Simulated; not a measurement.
# Cs3LaO3, one structure, two calculations

Cell: a computed structure from the Materials Project (it need not be an observed phase), atoms as given.

Space group C2/m (No. 12); a = 8.2147, b = 13.2634, c = 7.8345 Å, β = 98.99°.

```
site  Wyckoff  site symmetry       x       y       z
 Cs1       4i              m  0.6456  0.0000  0.3515
 Cs2       4h              2  0.5000  0.2877  0.5000
 Cs4       4g              2  0.5000  0.2420  0.0000
  La       4i              m  0.8187  0.0000  0.8463
  O9       4i              m  0.8980  0.0000  0.1467
 O10       8j              1  0.6863  0.8605  0.7312
```

One atom of each set is listed; the run and its k-mesh use a cell of 14 atoms with edges of 7.80, 7.80, 7.83 Å.

First run. The numbers come from a DFT calculation (PBE, plane waves and PAW, scalar-relativistic, 420 eV cutoff, Γ-centred 3×3×3 k-points, Fermi–Dirac smearing 0.02 eV).

```tsv
site	V_zz (10²¹ V/m²)	η
Cs1	-14.48	0.15
Cs2	-3.95	0.81
Cs4	-10.01	0.35
La	20.7	0.59
O9	2.09	0.77
O10	-3.63	0.27
```

Second run. The same atoms and settings, except that spin–orbit coupling is included (fully relativistic PAW files).

Q: What does the second run give?

A: 

```csv
site,V_zz,η,change of V_zz
Cs1,-14.51,0.15,-0.03
Cs2,-3.96,0.82,-0.01
Cs4,-10.03,0.35,-0.02
La,20.8,0.59,+0.12
O9,2.09,0.77,0.00
O10,-3.63,0.27,0.00
```

The largest change of V_zz is on La, from 20.7 to 20.8. In per cent, |V_zz| changes by 0 on Cs, +1 on La, 0 on O (all sites that start above 0.5).

The largest force is 0.4 eV/Å, so the atoms aren't at the calculated equilibrium and relaxing them would move these values.

Time and hardware: of two timed runs behind this (inputs of 14 atoms), the shorter needed 21 s of wall time and the longer 2.7 min, on one thread of Intel Xeon 6975P-C (Granite Rapids). Launch command: `dft run input.yaml --threads 1 --pin off --max-ram 2560MiB --backend cpu --events-out ev --progress --plain --runs-dir out`. The hosts were shared with other jobs. The program was a development build.
